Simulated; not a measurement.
What moves the gap on the k mesh of TlI?

```
CELL_PARAMETERS angstrom
4.19800 0.00000 0.00000
0.00000 4.19800 0.00000
0.00000 0.00000 4.19800
ATOMIC_POSITIONS crystal
Tl 0.00000 0.00000 0.00000
I 0.50000 0.50000 0.50000
```

Atoms are numbered in the order listed.

The cell is COD entry 9008795, as deposited and not checked against the literature; nothing was relaxed.

Level of theory: DFT, PBE, all-electron LAPW, scalar-relativistic.

Numerical set-up: a Γ-centred 6×6×6 k mesh, Fermi–Dirac smearing of 0.01 eV, basis error target 1 meV/atom, no spin polarisation.

Spin–orbit coupling is off unless a change turns it on.

Spin–orbit coupling changes the gaps of such heavy atoms strongly.

In this reference run the gap on the k mesh is 1.62 eV. Each change below is made alone, on the same k mesh, with fractional coordinates held unless an atom is moved; x, y and z are the Cartesian axes.

Order the changes by the shift of the gap on the k mesh, most negative first.
A. volume scaled by 1.03
B. volume scaled by 0.9405
C. atom 2 (I) moved by (0.0173, 0.0173, 0.0173) Å
D. volume scaled by 1.06
E. equal xy, yz and zx engineering shear strains of +2 %

B (-0.23 eV), E (-0.09 eV), C (0.00 eV), A (+0.10 eV), D (+0.19 eV).

Run times: 6 timed runs behind this (inputs of 2 atoms) took 6.8 to 14 s of wall time each (median 7.6 s), on one thread (processor not recorded). The program was a development build.
